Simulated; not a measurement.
**BaSn3: properties at the relaxed cell**

The task here is to estimate one member of a computed series from the others.

Method: DFT PBE, scalar-relativistic, plane waves, PAW.

## The system as given

The structure is hexagonal, space group P6_3/mmc (No. 194). The conventional cell has a = 7.356 Å, b = 7.356 Å, c = 5.568 Å, α = 90.00°, β = 90.00°, γ = 120.00°. Ba (site symmetry -6m2) has 12 Sn at 3.69 to 3.72 Å as nearest neighbours. Around Sn (site symmetry mm2) lie 6 Sn at 3.09 to 3.31 Å.

Structure file:

```cif
data_structure
_symmetry_space_group_name_H-M 'P 1'
_symmetry_Int_Tables_number 1
_cell_length_a 7.3562
_cell_length_b 7.3562
_cell_length_c 5.5683
_cell_angle_alpha 90.000
_cell_angle_beta 90.000
_cell_angle_gamma 120.000
_cell_volume 260.95
loop_
_atom_site_label
_atom_site_type_symbol
_atom_site_fract_x
_atom_site_fract_y
_atom_site_fract_z
_atom_site_occupancy
Ba1 Ba 0.33333 0.66667 0.25000 1
Ba2 Ba 0.66667 0.33333 0.75000 1
Sn1 Sn 0.72000 0.86000 0.75000 1
Sn2 Sn 0.86000 0.72000 0.25000 1
Sn3 Sn 0.14000 0.86000 0.75000 1
Sn4 Sn 0.28000 0.14000 0.25000 1
Sn5 Sn 0.14000 0.28000 0.75000 1
Sn6 Sn 0.86000 0.14000 0.25000 1
```

This cell was relaxed beforehand with the same method: volume 32.62 Å³/atom, gap on the mesh none (metal).

The first run:

Contents of input.yaml:

```yaml
crystal:
  lattice:
    - [7.3562187376, 0.0, 0.0]
    - [-3.6781093688, 6.3706723026, 0.0]
    - [0.0, 0.0, 5.5682883247]
  atoms:
    - { symbol: Ba, position: [0.3333333333, 0.6666666667, 0.25] }
    - { symbol: Ba, position: [0.6666666667, 0.3333333333, 0.75] }
    - { symbol: Sn, position: [0.7199992541, 0.859999627, 0.75] }
    - { symbol: Sn, position: [0.859999627, 0.7199992541, 0.25] }
    - { symbol: Sn, position: [0.140000373, 0.859999627, 0.75] }
    - { symbol: Sn, position: [0.2800007459, 0.140000373, 0.25] }
    - { symbol: Sn, position: [0.140000373, 0.2800007459, 0.75] }
    - { symbol: Sn, position: [0.859999627, 0.140000373, 0.25] }
basis:
  ecutwfc: 420
kpoints:
  mp_grid: { grid: [6, 6, 8] }
hamiltonian:
  xc: pbesol
scf:
  occupations: { method: gaussian, width: 0.1 }
output:
  forces: true
  stress: true
  eigenvalues: true
relax:
  adjacent_minimum: "off"
  f_tol: 0.005
  max_steps: 50
  cell: { stress_tol: 0.05 }
```

Launch:

```
$ dft run input.yaml --threads 4 --pin off --max-ram 10240MiB --backend cpu --events-out ev --progress --plain --runs-dir out
```

Steps of the session up to this table: Relaxing with PBEsol; Relaxing with PBE+D3(BJ); The cell under LDA.

One table of the session follows, with a row left open; its other results are not shown here.

It belongs to the step «One structure, several functionals». 

```
functional  a (Å)  b (Å)  c (Å)  volume (Å³/atom)
       PBE  7.356  7.356  5.568             32.62
    PBEsol  7.190  7.190  5.464             30.58
PBE+D3(BJ)  7.208  7.208  5.496             30.91
       LDA      ?      ?      ?                 ?
```

Estimate the missing values for LDA.

As computed: a (Å): 7.108; b (Å): 7.108; c (Å): 5.409; volume (Å³/atom): 29.59. In the column «a (Å)» it is the lowest.

Wall time of the runs with 8 atoms in the input, where recorded: PBE+D3(BJ) cell relaxation, 36 s; PBEsol cell relaxation, 36 s; LDA cell relaxation, 37 s; PBE cell relaxation, 39 s. They ran on 4 threads of AMD EPYC 7R13 (Zen 3). Each time covers all that its run computed. The hosts were shared, so the times are rough. The program was a development build.
